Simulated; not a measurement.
HfCo: levels along high-symmetry lines

```
CELL_PARAMETERS angstrom
3.16400 0.00000 0.00000
0.00000 3.16400 0.00000
0.00000 0.00000 3.16400
ATOMIC_POSITIONS crystal
Hf 0.50000 0.50000 0.50000
Co 0.00000 0.00000 0.00000
```

Atom numbers follow the list: Hf1, Co2.

The cell is COD entry 1525530, as deposited and not checked against the literature; nothing was relaxed.

Computed with DFT, PBE, all-electron LAPW, Dirac equation with spin-orbit coupling.

Settings: a Γ-centred 13×13×13 k mesh, Fermi–Dirac smearing of 0.08 eV, basis error target 0.5 meV/atom, spin-polarised from start moments Co2 2 μB, magnetisation along z, ending with a spin moment of 0.84 μB in the cell.

Points in fractions of the reciprocal vectors of this cell: Γ (0, 0, 0), X (0, 0.5, 0), M (0.5, 0.5, 0), R (0.5, 0.5, 0.5). The path joins them by straight lines in the order Γ–X–M–Γ–R–X–R–M; legs that retrace an earlier one aren't tabulated. Energies are in eV from the Fermi level.

Metal or insulator at this level of theory?

No gap opens: metallic or semimetallic.

Tabulate bands 56 to 63, counted from the lowest band of the run, along the path.


| k (1/Å) | point | band 56 | band 57 | band 58 | band 59 | band 60 | band 61 | band 62 | band 63 |
| --- | --- | --- | --- | --- | --- | --- | --- | --- | --- |
| 0.00 | Γ | -1.33 | -1.28 | -1.23 | 0.70 | 0.70 | 1.40 | 1.40 | 5.09 |
| 0.20 |  | -1.32 | -1.29 | -1.22 | 0.61 | 0.73 | 1.28 | 1.44 | 4.31 |
| 0.40 |  | -1.32 | -1.31 | -1.15 | 0.36 | 0.69 | 0.91 | 1.44 | 3.15 |
| 0.60 |  | -1.33 | -1.31 | -1.05 | -0.02 | 0.24 | 0.36 | 1.11 | 2.19 |
| 0.79 |  | -1.32 | -1.31 | -0.96 | -0.52 | -0.41 | -0.30 | 0.59 | 1.56 |
| 0.99 | X | -1.32 | -1.30 | -0.93 | -0.88 | -0.75 | -0.59 | 0.38 | 1.35 |
| 1.19 |  | -1.48 | -1.41 | -1.13 | -0.97 | -0.32 | -0.27 | 0.29 | 1.48 |
| 1.39 |  | -1.62 | -1.51 | -1.45 | -1.11 | 0.17 | 0.43 | 0.45 | 1.53 |
| 1.59 |  | -1.24 | -1.23 | -1.06 | -0.88 | 0.13 | 1.12 | 1.22 | 1.40 |
| 1.79 |  | -1.16 | -0.58 | -0.14 | -0.03 | 0.15 | 0.95 | 1.18 | 1.61 |
| 1.99 | M | -1.06 | -0.04 | 0.21 | 0.22 | 0.25 | 0.99 | 1.02 | 1.42 |
| 2.27 |  | -1.46 | -0.83 | -0.59 | -0.09 | 0.52 | 0.78 | 1.10 | 1.69 |
| 2.55 |  | -1.75 | -1.42 | -1.38 | -0.06 | 0.60 | 0.81 | 1.25 | 1.31 |
| 2.83 |  | -1.59 | -1.39 | -1.07 | 0.44 | 0.77 | 1.02 | 1.40 | 1.70 |
| 3.11 |  | -1.37 | -1.30 | -1.16 | 0.61 | 0.72 | 1.26 | 1.40 | 3.67 |
| 3.39 | Γ | -1.33 | -1.28 | -1.23 | 0.70 | 0.70 | 1.40 | 1.40 | 5.09 |
| 3.73 |  | -1.40 | -1.36 | -1.11 | 0.66 | 0.67 | 1.32 | 1.32 | 3.14 |
| 4.08 |  | -1.70 | -1.68 | -1.50 | 0.75 | 0.76 | 1.32 | 1.32 | 1.85 |
| 4.42 |  | -2.12 | -1.92 | -1.85 | 0.08 | 0.08 | 0.83 | 0.83 | 2.75 |
| 4.77 |  | -2.11 | -1.86 | -1.80 | -1.07 | -1.06 | 0.18 | 0.19 | 4.57 |
| 5.11 | R | -2.02 | -1.93 | -1.88 | -1.58 | -1.57 | 0.00 | 0.00 | 4.55 |
| 5.39 |  | -1.92 | -1.90 | -1.74 | -1.45 | -1.15 | 0.04 | 0.16 | 4.77 |
| 5.67 |  | -1.79 | -1.68 | -1.60 | -1.26 | -0.33 | 0.11 | 0.57 | 2.89 |
| 5.95 |  | -1.77 | -1.61 | -1.50 | -1.12 | 0.18 | 0.53 | 1.02 | 1.28 |
| 6.23 |  | -1.66 | -1.39 | -1.25 | -0.99 | -0.03 | 0.00 | 0.27 | 1.20 |
| 6.51 | X | -1.32 | -1.30 | -0.93 | -0.88 | -0.75 | -0.59 | 0.38 | 1.35 |
| 7.92 | R | -2.02 | -1.93 | -1.88 | -1.58 | -1.57 | 0.00 | 0.00 | 4.55 |
| 8.12 |  | -1.98 | -1.89 | -1.69 | -1.58 | -1.35 | -0.01 | 0.09 | 5.03 |
| 8.32 |  | -1.58 | -1.46 | -1.33 | -1.19 | -1.13 | -0.01 | 0.20 | 3.41 |
| 8.51 |  | -1.07 | -0.86 | -0.82 | -0.45 | -0.38 | -0.02 | 0.23 | 2.24 |
| 8.71 |  | -1.06 | -0.13 | -0.12 | -0.03 | 0.22 | 0.50 | 0.51 | 1.61 |
| 8.91 | M | -1.06 | -0.04 | 0.21 | 0.22 | 0.25 | 0.99 | 1.02 | 1.42 |

Timing: the run behind this (2 atoms in its input) took 17 min (wall time) on one thread (processor not recorded). The program was a development build.
